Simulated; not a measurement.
**TiRu: equation of state with PBEsol**

The system is TiRu.

```
Ru Ti
1.0
     3.06700    0.00000    0.00000
     0.00000    3.06700    0.00000
     0.00000    0.00000    3.06700
Ru Ti
1 1
Direct
  0.00000 0.00000 0.00000
  0.50000 0.50000 0.50000
```

| Item | Value |
| --- | --- |
| Program | unnamed code |
| Task | equation of state |
| Functional | PBEsol |
| Potentials or basis | all-electron LAPW, scalar-relativistic |
| Basis error allowed | 0.001 eV/atom |
| k mesh | 9 × 9 × 9 |
| Occupations | fermi-dirac, width 0.05 eV |
| Spin | no spin polarisation |

| Property | Result |
| --- | --- |
| Equilibrium volume | 14.14 Å³/atom |
| Bulk modulus | 236 GPa |
| Pressure derivative of the bulk modulus | 4.4 |

Energy against volume, from the lowest point:
| volume (Å³/atom) | energy (meV/atom) |
| --- | --- |
| 13.559 | 18.71 |
| 13.848 | 4.52 |
| 14.136 | 0.00 |
| 14.425 | 4.16 |
| 14.713 | 16.11 |
| 15.002 | 35.03 |
| 15.290 | 60.21 |

All runs of the series together: 75 s on 1 thread of Arm Neoverse V1, on a shared host.
